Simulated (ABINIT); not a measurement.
# GdMg (Pm-3m) in ABINIT: reference runs, part 2 of 2

ABINIT 10.8.3 (patched build). Earlier steps stand in the parts before.

**3. Single point, PBE, collinear spin, ferromagnetic start**

Contents of run.py:

```python
import json, os
import numpy as np
from ase.units import GPa
from ase.calculators.abinit import Abinit, AbinitProfile
from ase import Atoms

atoms = Atoms(['Gd', 'Mg'],
              cell=[[3.824, 0.0, 0.0], [0.0, 3.824, 0.0], [0.0, 0.0, 3.824]],
              scaled_positions=[[0.0, 0.0, 0.0], [0.5, 0.5, 0.5]],
              pbc=True)
atoms.set_initial_magnetic_moments([7.0, 0.0])

profile = AbinitProfile(command='abinit', pp_paths=[os.path.abspath('pseudos')])
params = dict(
    pps='pawxml', xc='PBE',
    ecut=544.2277,
    pawecutdg=1088.4554,
    kptopt=1,
    ngkpt=[7, 7, 7],
    nshiftk=1,
    shiftk=[0.0, 0.0, 0.0],
    ixc=11,
    nband=23,
    occopt=3,
    tsmear=0.05,
    nstep=100,
    tolvrs=1e-09,
    prtwf=0,
    prtden=0,
)

atoms.calc = Abinit(profile=profile, directory='run', **params)
energy = atoms.get_potential_energy()
forces = atoms.get_forces()
stress = atoms.get_stress()
print(f'energy {energy:.6f} eV')
print('forces (eV/A)')
print(np.round(forces, 5))
print('stress (GPa, Voigt, tension positive)', np.round(stress / GPa, 4))
json.dump(dict(energy=energy, forces=forces.tolist(), stress=stress.tolist(), cell=atoms.cell.tolist(), frac=atoms.get_scaled_positions(wrap=False).tolist()), open('results.json', 'w'))
```

Potentials or basis: JTH PAW PBE v2.0.

The run is started by

```console
> python run.py
```

The log of the run:

```text
energy -4792.095952 eV
forces (eV/A)
[[-0. -0. -0.]
 [-0. -0. -0.]]
stress (GPa, Voigt, tension positive) [-0.2992 -0.2992 -0.2992  0.      0.      0.    ]
```

abinit.in:

```text
spinat
0.00000000000000 0.00000000000000 7.00000000000000
0.00000000000000 0.00000000000000 0.00000000000000
ecut 544.2277 eV
ixc 11
kptopt 1
natom 2
nband 23
ngkpt
7 7 7
nshiftk 1
nsppol 2
nstep 100
occopt 3
pawecutdg 1088.4554 eV
prtden 0
prtwf 0
shiftk
0.0 0.0 0.0
tolvrs 1e-09
tsmear 0.05 eV
#Definition of the unit cell
acell
1.00000000000000 1.00000000000000 1.00000000000000 Angstrom
rprim
3.82400000000000 0.00000000000000 0.00000000000000
0.00000000000000 3.82400000000000 0.00000000000000
0.00000000000000 0.00000000000000 3.82400000000000
chkprim 0 # Allow non-primitive cells
#Definition of the atom types
ntypat 2
znucl 12 64
#Enumerate different atomic species
typat
 2 1
pseudos "./pseudos/Mg.GGA_PBE-JTH.xml,
./pseudos/Gd.GGA_PBE-JTH.xml"
#Definition of the atoms
xcart
0.00000000000000 0.00000000000000 0.00000000000000
3.61315635260021 3.61315635260021 3.61315635260021
chkexit 1 # abinit.exit file in the running directory terminates after the current SCF
```

abinit.abo:

```text
.Version 10.8.3 of ABINIT
 Symmetries : space group Pm -3 m (#221); Bravais cP (primitive cubic)
================================================================================
 Values of the parameters that define the memory need of the present run
     intxc =       0    ionmov =       0      iscf =      17    lmnmax =      32
     lnmax =       8     mgfft =      30  mpssoang =       4    mqgrid =    3001
[... 318 lines left out ...]
           strten     -1.0169818197E-05 -1.0169818197E-05 -1.0169818197E-05
                       0.0000000000E+00  0.0000000000E+00  0.0000000000E+00
           xangst      0.0000000000E+00  0.0000000000E+00  0.0000000000E+00
                       1.9120000000E+00  1.9120000000E+00  1.9120000000E+00
             xred      0.0000000000E+00  0.0000000000E+00  0.0000000000E+00
                       5.0000000000E-01  5.0000000000E-01  5.0000000000E-01
 Calculation completed.
```

Run time: 3.1 min. Hardware: 1 thread of Intel Xeon Platinum 8259CL at 2.50GHz (Skylake/Cascade Lake), shared host; peak memory 0.18 GiB.

Results:

```yaml
Free_energy: -4792.0961 eV
Pressure: 0.3 GPa
Band_gap_on_the_k_mesh: none (metal or under the smearing width)
Net_moment: 7.56 μB per cell
Site_moments: Gd +7.10; Mg -0.00 μB
Valence_electrons_inside_the_program's_atomic_spheres: Gd 15.41; Mg 8.24
```

Caveat: spin-orbit coupling is left out, which moves the levels of the heavy elements; without U or exact exchange the f levels are misplaced, which can shift volumes.
